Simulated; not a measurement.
¹⁷O NMR of the central transition in Mg2PbO4

Cell: a Materials Project structure (computed, not necessarily an observed phase), taken as it stands.

Space group Pbam (No. 55); a = 5.3633, b = 9.7731, c = 3.1865 Å.

```
site  Wyckoff  site symmetry       x       y       z
  Mg       4g            ..m  0.0542  0.3172  0.0000
  Pb       2b          ..2/m  0.0000  0.0000  0.5000
  O7       4h            ..m  0.1739  0.7967  0.5000
  O8       4g            ..m  0.2651  0.0475  0.0000
```

One atom of each set is listed.

The numbers come from a DFT calculation (r2SCAN, plane waves and PAW, scalar-relativistic, 500 eV cutoff, Γ-centred 5×3×8 k-points, Fermi–Dirac smearing 0.02 eV).

¹⁷O has I = 5/2 and Q = -25.58 mb (Pyykkö 2018); at 7.05 T its Larmor frequency is ν₀ = 40.7 MHz. Only the quadrupole interaction is simulated: positions count from each site's isotropic chemical shift, and shift anisotropy, dipolar and J coupling are left out.

Simulated pattern of one O site (static powder, Gaussian broadening 0.6 kHz):

offset (kHz), height and a bar:
```
   -10.28          0 
    -9.58         18 #####
    -8.88         48 ###############
    -8.19         54 ################
    -7.49         58 ##################
    -6.79         65 ####################
    -6.09         77 #######################
    -5.39        100 ##############################
    -4.69         83 #########################
    -4.00         69 #####################
    -3.30         63 ###################
    -2.60         59 ##################
    -1.90         57 #################
    -1.20         56 #################
    -0.50         56 #################
     0.19         50 ###############
     0.89         47 ##############
     1.59         52 ###############
     2.29         61 ##################
     2.99         87 ##########################
     3.69         85 ##########################
     4.38         53 ################
     5.08         18 #####
     5.78          0
```

(1) Which |C_Q| and η does the pattern imply?

## Answers

(1) The pattern spans 14.4 kHz before broadening and its centre of gravity is at -2.28 kHz, which fixes P_Q; the places of the horns and steps fix η. That gives P_Q = 3.93 MHz, |C_Q| = 3.88 MHz and η = 0.28, the values that the calculation gives site O8 (2 Mg at 2.04–2.45 Å, 2 Pb at 2.19 Å; also 1 Mg at 2.87 Å). The other sites have |C_Q| = 3.08 MHz. The sign of C_Q can't be read from the pattern.

At this cell the r2SCAN pressure is -6 GPa, so with r2SCAN the cell would shrink if it were relaxed. The entry's cell may itself be off. The largest force is 0.3 eV/Å, so the atoms aren't at the calculated equilibrium and relaxing them would move these values. Without spin–orbit coupling the gradients at and beside Pb can be off by some per cent, at some sites by more.

The run took 57 s of wall time (58 s of CPU time) and 0.88 GiB at its peak, on 1 thread of Arm Neoverse V2 (aarch64; 8 cores open to the job, memory cap 2.5 GiB, no GPU), a shared host with a load of 0.9 a core.
